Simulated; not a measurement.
Write the native input for the program that does the following.

| Item | Value |
| --- | --- |
| Task | relaxation of cell and atoms |
| Functional | PBEsol |
| Potentials or basis | built-in PAW |
| Cutoff | 420 eV (not typed: the program's choice for these potentials) |
| k mesh | 9 × 9 × 5 |
| Occupations | fermi-dirac, width 0.05 eV |
| Spin | no spin polarisation |

The system is CuO.

```
Cu O
1.0
     1.99097   -2.15355    0.00000
     1.99097    2.15355    0.00000
     0.00000    0.00000    5.15593
Cu O
2 2
Direct
  0.50000 0.00000 0.00000
  0.00000 0.50000 0.50000
  0.50000 0.50000 0.25000
  0.50000 0.50000 0.75000
```

Measurements of this composition are mostly on another form, of space group No. 15.

One way to write it, as run:

input.yaml

```yaml
crystal:
  lattice:
    - [1.990968, -2.15355, 0.0]
    - [1.990968, 2.15355, 0.0]
    - [0.0, 0.0, 5.155928]
  atoms:
    - { symbol: Cu, position: [0.5, 0.0, 0.0] }
    - { symbol: Cu, position: [0.0, 0.5, 0.5] }
    - { symbol: O, position: [0.5, 0.5, 0.25] }
    - { symbol: O, position: [0.5, 0.5, 0.75] }
hamiltonian:
  xc: pbesol
  pseudopotentials: { kind: paw }
kpoints:
  mp_grid: { grid: [9, 9, 5] }
scf:
  occupations: { method: fermi_dirac, width: 0.05 }
output:
  forces: true
  stress: true
  eigenvalues: true
relax:
  f_tol: 0.01
  max_steps: 40
  cell: { stress_tol: 0.05 }
```

Potentials or basis: built-in PAW.

The run is started by

```bash
$ dft run input.yaml --threads 2 --pin off --max-ram 5632MiB --backend cpu --events-out ev --progress --plain --runs-dir out
```

Results of the run:

The relaxed volume is 10.67 Å³/atom and the relaxed cell is a = 2.896 Å, b = 2.896 Å, c = 5.089 Å, α = 90.00°, β = 90.00°, γ = 90.20°. The space group after relaxing (to 0.05 Å) is P4_2/mmc (No. 131). The energy gained by relaxing is 9.5 meV/atom, the ionic steps are 10 and the pressure after relaxing is 0.0 GPa. The band gap on the k mesh is none (metal or under the smearing width).

Caveat: the plane-wave basis is chosen anew once the cell has moved, so the energies of steps on either side of that aren't comparable; the pressure holds a Pulay correction of +0.7 GPa for the finite cutoff; the run has no spin polarisation; semilocal functionals often make such compounds metallic where correlation or magnetic order opens a gap, which also shifts bond lengths; the PAW data sets come from PBE, with cores solved anew for the run's functional, which leaves a small shift of forces and pressure.

It took 110 s on 2 threads of Intel(R) Xeon(R) Processor @ 2.50GHz (Skylake/Cascade Lake) (shared host), peak memory 0.41 GiB.
